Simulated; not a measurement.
**CuCl2: equation of state with r2SCAN**

The system is CuCl2.

```
Cu Cl
1.0
     4.52065    0.00000    0.00000
     0.00000    4.52065    0.00000
     0.00000    0.00000    4.31771
Cu Cl
1 2
Cartesian
  0.0000 0.0000 0.0000
  0.0000 2.2603 0.0000
  2.2603 0.0000 0.0000
```

Measurements of this composition are mostly on another form, of space group No. 12.

```json
{"Program": "unnamed code", "Task": "equation of state", "Functional": "r2SCAN", "Potentials or basis": "all-electron LAPW, scalar-relativistic", "Basis error allowed": "0.002 eV/atom", "k mesh": "6 × 6 × 6", "Occupations": "fermi-dirac, width 0.05 eV", "Spin": "no spin polarisation"}
```

```json
{
  "Equilibrium volume": "28.75 Å³/atom",
  "Bulk modulus at fixed shape and positions": "39 GPa",
  "Pressure derivative of the bulk modulus": "4.9"
}
```

Energy against volume, from the lowest point:
| volume (Å³/atom) | energy (meV/atom) |
| --- | --- |
| 27.648 | 5.52 |
| 28.236 | 1.13 |
| 28.824 | 0.00 |
| 29.413 | 1.73 |
| 30.001 | 6.01 |
| 30.589 | 12.55 |
| 31.177 | 21.08 |

All runs of the series together: 3.6 min on 2 threads of Intel(R) Xeon(R) Processor @ 2.50GHz (Skylake/Cascade Lake), on a shared host.

Caveat: the cell was scaled at fixed shape and fractional positions, which overstates the stiffness of a crystal with free parameters, most of all of layers and chains; the run has no spin polarisation.
